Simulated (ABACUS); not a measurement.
# Sr3SnO: equation of state with PBE

Crystal: Sr3SnO.

```
CELL_PARAMETERS angstrom
5.12000 0.00000 0.00000
0.00000 5.12000 0.00000
0.00000 0.00000 5.12000
ATOMIC_POSITIONS crystal
Sn 0.00000 0.00000 0.00000
Sr 0.50000 0.50000 0.00000
Sr 0.50000 0.00000 0.50000
Sr 0.00000 0.50000 0.50000
O 0.50000 0.50000 0.50000
```

```json
{
 "Program": "ABACUS 3.10.1",
 "Task": "equation of state",
 "Functional": "PBE",
 "Potentials or basis": "PseudoDojo NC SR 0.4.1 PBE standard",
 "Cutoff": "1143 eV",
 "Density cutoff": "4572 eV",
 "Basis": "plane waves",
 "k mesh": "5 × 5 × 5",
 "Occupations": "fermi-dirac, width 0.05 eV",
 "Spin": "no spin polarisation"
}
```

The equilibrium volume is 27.65 Å³/atom and the bulk modulus is 44 GPa. The pressure derivative of the bulk modulus is 4.3.

Energy against volume, from the lowest point:
```
volume (Å³/atom)  energy (meV/atom)
          25.233              33.86
          25.770              19.59
          26.307               9.47
          26.844               3.06
          27.380               0.02
          27.917               0.00
          28.454               2.71
```

All runs of the series together: 120 s on 4 threads of Intel(R) Xeon(R) Platinum 8488C (Sapphire Rapids), on a shared host.

PBE usually gives volumes a little too large and moduli too small. Zero-point motion and thermal expansion aren't in these numbers.
